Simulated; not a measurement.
TiCo: the effect of target pressure

TiCo:

```
CELL_PARAMETERS angstrom
2.98611 0.00000 0.00000
0.00000 2.98611 0.00000
0.00000 0.00000 2.98611
ATOMIC_POSITIONS crystal
Co 0.50000 0.50000 0.50000
Ti 0.00000 0.00000 0.00000
```

The cell comes from a database or a generator and needn't be the stable form of this composition.

Alike in all runs:

| Property | Result |
| --- | --- |
| Program | unnamed code |
| Task | relaxation of cell and atoms |
| Functional | PBEsol |
| Potentials or basis | built-in PAW |
| Cutoff | 420 eV (not typed: the program's choice for these potentials) |
| k mesh | 9 × 9 × 9 |
| Occupations | fermi-dirac, width 0.05 eV |
| Spin | collinear spin, ferromagnetic start |
| Starting moments | [2.0, 1.0] μB |

Each run relaxes the cell or the atoms first.

**Question.** One run gave: relaxed volume 11.21 Å³/atom; moment 0.45 μB. Which target pressure did it use?
A. 30 GPa
B. 5 GPa
C. 10 GPa
D. 0 GPa
E. 2 GPa

**Answer.** A.

```csv
target pressure,relaxed volume (Å³/atom),moment (μB)
0 GPa,12.68,0.61
2 GPa,12.55,0.59
5 GPa,12.36,0.57
10 GPa,12.09,0.53
20 GPa,11.61,0.48
30 GPa,11.21,0.45
```

Caveats: the plane-wave basis is chosen anew once the cell has moved, so the energies of steps on either side of that aren't comparable; the PAW data sets come from PBE, with cores solved anew for the run's functional, which leaves a small shift of forces and pressure; the volume moved by over 15 % (some runs).

Runs at the PBE level aren't shown here.

Time and hardware: 6 timed runs behind this (PBEsol cell relaxation; inputs of 2 atoms) took 4.2 to 7.2 s of wall time each (median 6.5 s), on 2 threads of Intel Xeon 6975P-C (Granite Rapids). Launch command: `dft run input.yaml --threads 2 --pin off --max-ram 5632MiB --backend cpu --events-out ev --progress --plain --runs-dir out`. The hosts were shared, and the program was a development build.
